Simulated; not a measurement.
The system is NaFeO2.

```xyz
4
Lattice="1.5090 0.8712 5.3371 -1.5090 0.8712 5.3371 0.0000 -1.7424 5.3371" Properties=species:S:1:pos:R:3 pbc="T T T"
Fe    0.0000    0.0000    8.0056
Na    0.0000    0.0000    0.0000
O     0.0000    0.0000    3.7604
O     0.0000    0.0000   12.2508
```

The cell is a database's computed one.

Base run:

| Item | Value |
| --- | --- |
| Program | unnamed code |
| Functional | PBE |
| Potentials or basis | built-in PAW |
| Cutoff | 420 eV (not typed: the program's choice for these potentials) |
| k mesh | 7 × 7 × 7 |
| Occupations | fermi-dirac, width 0.05 eV |
| Spin | collinear spin, ferromagnetic start |
| Starting moments | [3.0, 0.0, 0.0, 0.0] μB |

Its results: band gap on the k mesh none (metal or under the smearing width); pressure 5.0 GPa; net moment 4.81 μB per cell; site moments Fe +3.74; Na +0.01; O +0.35 μB; largest force 0.152 eV/Å.

Problem. The run is repeated on the same cell with these changes: hubbard terms from none to Fe d U = 3 eV; hubbard projectors from none to ortho-atomic (the default). What comes out?

Solution. Band gap on the k mesh 1.04 eV, indirect (least direct gap 1.21 eV); pressure 6.8 GPa; net moment 5.00 μB per cell; site moments Fe +3.92; Na +0.01; O +0.34 μB; largest force 0.202 eV/Å.

The U term pushes filled and empty states of the shell apart.

Caveats: a cell with one magnetic atom can't hold antiferromagnetic order, which such compounds often take; the density of states is complete only up to the lowest level of the last band computed; semilocal functionals often make such compounds metallic where correlation or magnetic order opens a gap, which also shifts bond lengths (some runs); the magnetic or orbital state may not be the lowest (some runs); odd divisions of the mesh miss points on the zone boundary, where band edges often lie, so the gap on the mesh can be too wide (some runs).

A k mesh can miss the band edges.

Of two timed runs behind this (inputs of 4 atoms), the shorter took 3 s of wall time and the longer 4.4 s, on 2 threads of AMD EPYC 9R45 (Zen 5). Launch command: `dft run input.yaml --threads 2 --pin off --max-ram 5632MiB --backend cpu --events-out ev --progress --plain --runs-dir out`. The hosts were shared, so the times are rough. The program was a development build.
